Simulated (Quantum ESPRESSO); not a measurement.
A run of Quantum ESPRESSO 7.5:

pw.in

```
&CONTROL
  calculation = 'vc-relax'
  prefix = 'pwscf'
  outdir = './tmp'
  pseudo_dir = './pseudo'
  tprnfor = .true.
  tstress = .true.
  disk_io = 'low'
  nstep = 40
  forc_conv_thr = 0.0004
  etot_conv_thr = 1d-05
/
&SYSTEM
  ibrav = 0
  nat = 2
  ntyp = 2
  ecutwfc = 45
  ecutrho = 360
  nbnd = 19
  occupations = 'smearing'
  smearing = 'fd'
  degauss = 0.00367493
  nspin = 2
  starting_magnetization(1) = 0.2143
  starting_magnetization(2) = 0
/
&ELECTRONS
  conv_thr = 4d-10
  electron_maxstep = 120
  mixing_beta = 0.3
/
&IONS
  ion_dynamics = 'bfgs'
/
&CELL
  cell_dynamics = 'bfgs'
  press = 0
  press_conv_thr = 0.3
/
ATOMIC_SPECIES
Cr    51.9961 cr_pbesol_v1.5.uspp.F.UPF
N     14.0070 n_pbesol_v1.2.uspp.F.UPF
CELL_PARAMETERS bohr
   0.0000000000    4.1571295488    4.1571295488
   4.1571295488    0.0000000000    4.1571295488
   4.1571295488    4.1571295488    0.0000000000
ATOMIC_POSITIONS bohr
Cr     6.2356943232    6.2356943232    6.2356943232
N      0.0000000000    0.0000000000    0.0000000000
K_POINTS automatic
10 10 10 0 0 0
HUBBARD {ortho-atomic}
U Cr-3d 3.0
```

Potentials or basis: GBRV 1.5 PBEsol.

The run is started by

```bash
$ OMP_NUM_THREADS=1 mpirun -n 2 pw.x -nk 2 -in pw.in > pw.out
```

Hardware: 2 MPI ranks on Arm Neoverse V2, with other jobs on the host.

Problem. How long does it take, and how much memory?

Solution. It took 74 s on 2 MPI ranks on Arm Neoverse V2 (shared host), peak memory 0.22 GiB a rank. Counts: scf iterations 82, k pools 2, bands 19, ion steps 4, k points 47, g dense 16529.
